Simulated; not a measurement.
FeO (Wuestite): equation of state with r2SCAN

Crystal: FeO (Wuestite).

```xyz
2
Lattice="1.5188 0.8769 2.5196 -1.5188 0.8769 2.5196 0.0000 -1.7538 2.5196" Properties=species:S:1:pos:R:3 pbc="T T T"
Fe    0.0000    0.0000    0.0000
O     0.0000    0.0000    3.7794
```

```json
{"Program": "unnamed code", "Task": "equation of state", "Functional": "r2SCAN", "Potentials or basis": "all-electron LAPW, scalar-relativistic", "Basis error allowed": "0.001 eV/atom", "k mesh": "11 × 11 × 11", "Occupations": "fermi-dirac, width 0.05 eV", "Spin": "collinear spin, ferromagnetic start", "Starting moments": "[3.0, 0.0] μB"}
```

```yaml
Equilibrium_volume: "9.77 Å³/atom (rough: see the caveat)"
Bulk_modulus_at_fixed_shape_and_positions: 213 GPa (rough)
```

Energy against volume, from the lowest point:
```
volume (Å³/atom)  energy (meV/atom)
           9.463               6.48
           9.664               0.00
           9.866               0.06
          10.067               4.66
          10.268              13.33
```

All runs of the series together: 44 min on 2 threads of Arm Neoverse V1 (shared host).

Caveat: the fit is doubtful: noisy points or a state that changes with volume; the cell was scaled at fixed shape and fractional positions, which overstates the stiffness of a crystal with free parameters, most of all of layers and chains.
